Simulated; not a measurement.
Does relaxation matter for the field gradients of K₃NaS₂O₈?

Start: a structure deposited in the COD, atoms as given.

Space group P-3m1 (No. 164); a = 5.6801, c = 7.3090 Å, γ = 120.00°.

| site | Wyckoff | site symmetry | x | y | z |
| --- | --- | --- | --- | --- | --- |
| K1 | 1a | -3m. | 0.0000 | 0.0000 | 0.0000 |
| K2 | 2d | 3m. | 0.6667 | 0.3333 | 0.6831 |
| Na | 1b | -3m. | 0.0000 | 0.0000 | 0.5000 |
| S | 2d | 3m. | 0.6667 | 0.3333 | 0.2338 |
| O7 | 2d | 3m. | 0.6667 | 0.3333 | 0.0316 |
| O9 | 6i | .m. | 0.8073 | 0.1927 | 0.3018 |

One atom of each set is listed.

Computed with an electronic-structure code: DFT, PBE, plane waves and PAW, scalar-relativistic, 420 eV cutoff, Γ-centred 5×5×4 k-points, Fermi–Dirac smearing 0.02 eV.

The largest force at the start is 2.0 eV/Å. Relaxing the ions at fixed cell moves them by 0.063 Å at most (atom 2, K) and 0.031 Å rms.

```tsv
site	moved (Å)	first shell before	first shell after	V_zz before (10²¹ V/m²)	η before
K1	0.000	12 O at 2.91–3.29 Å	12 O at 2.90–3.29 Å	-0.81	0.00
K2	0.063	10 O at 2.55–3.11 Å	10 O at 2.59–3.06 Å	0.016	0.00
Na	0.000	6 O at 2.39 Å	6 O at 2.36 Å	-0.023	0.00
S	0.024	4 O at 1.47–1.48 Å	4 O at 1.47–1.50 Å	-0.81	0.00
O7	0.020	1 S at 1.48 Å	1 S at 1.47 Å	13.13	0.00
O9	0.026	1 S at 1.47 Å	1 S at 1.50 Å	12.32	0.00
```

Question: What are V_zz and η after the relaxation?

Answer: 

| site | V_zz after | η after | change of V_zz |
| --- | --- | --- | --- |
| K1 | -1.13 | 0.00 | -0.32 |
| K2 | 0.25 | 0.00 | +0.23 |
| Na | -0.054 | 0.00 | -0.03 |
| S | -1.41 | 0.00 | -0.60 |
| O7 | 13.18 | 0.00 | +0.05 |
| O9 | 13.49 | 0.01 | +1.17 |

The largest change of V_zz is on O9, from 12.32 to 13.49. In per cent, |V_zz| changes by +40 on K, +75 on S, 0 to +10 on O (all sites that start above 0.5).

Of two timed runs behind this (inputs of 14 atoms), the shorter took 18 s of wall time and the longer 61 s, on one thread of Intel Xeon Platinum 8259CL (Skylake/Cascade Lake). Launch command: `dft run input.yaml --threads 1 --pin off --max-ram 2560MiB --backend cpu --events-out ev --progress --plain --runs-dir out`. The hosts were shared, so the times are rough. The program was a development build.
